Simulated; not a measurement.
Wanted: the native input for a run.

* Task: single point
* Functional: HSE06 form with a typed share of exact exchange
* Potentials or basis: built-in PAW
* Cutoff: 420 eV (not typed: the program's choice for these potentials)
* k mesh: 4 × 5 × 5
* Occupations: fermi-dirac, width 0.05 eV
* Spin: no spin polarisation
* Screening (1/Å): 0.2
* Share of exact exchange: 0.25

TiSi:

```xyz
2
Lattice="3.7989 0.0000 0.0000 0.0000 1.8067 2.1395 0.0000 -1.8067 2.1395" Properties=species:S:1:pos:R:3 pbc="T T T"
Ti    0.0000    0.0000    0.1919
Si    1.8995    0.0000    2.3819
```

The cell comes from a database or a generator and needn't be the stable form of this composition.

The input as run:

input.yaml

```yaml
crystal:
  lattice:
    - [3.798949, 0.0, 0.0]
    - [0.0, 1.806697, 2.139481]
    - [0.0, -1.806697, 2.139481]
  atoms:
    - { symbol: Ti, position: [0.0, 0.044836, 0.044836] }
    - { symbol: Si, position: [0.5, 0.556664, 0.556664] }
hamiltonian:
  xc: { exchange: pbe, correlation: pbe, exx: { coeff: 0.25, omega: 0.2 } }
  pseudopotentials: { kind: paw }
kpoints:
  mp_grid: { grid: [4, 5, 5] }
scf:
  occupations: { method: fermi_dirac, width: 0.05 }
output:
  forces: true
  stress: true
  eigenvalues: true
```

Potentials or basis: built-in PAW.

The run is started by

```sh
$ dft run input.yaml --threads 2 --pin off --max-ram 5632MiB --backend cpu --events-out ev --progress --plain --runs-dir out
```

It gave:

```yaml
Pressure: -1.7 GPa
Largest_force: 0.022 eV/Å
Band_gap_on_the_k_mesh: none (metal or under the smearing width)
```

Caveat: the k mesh is coarse (spacing up to 0.46 Å⁻¹), so the values aren't converged, least of all with exact exchange; the PAW data sets come from PBE, with cores solved anew for the run's functional, which leaves a small shift of forces and pressure; the thresholds are loose for stress.

Run time: 15 s on 2 threads of Arm Neoverse V1, with other jobs on the host, peak memory 0.71 GiB.
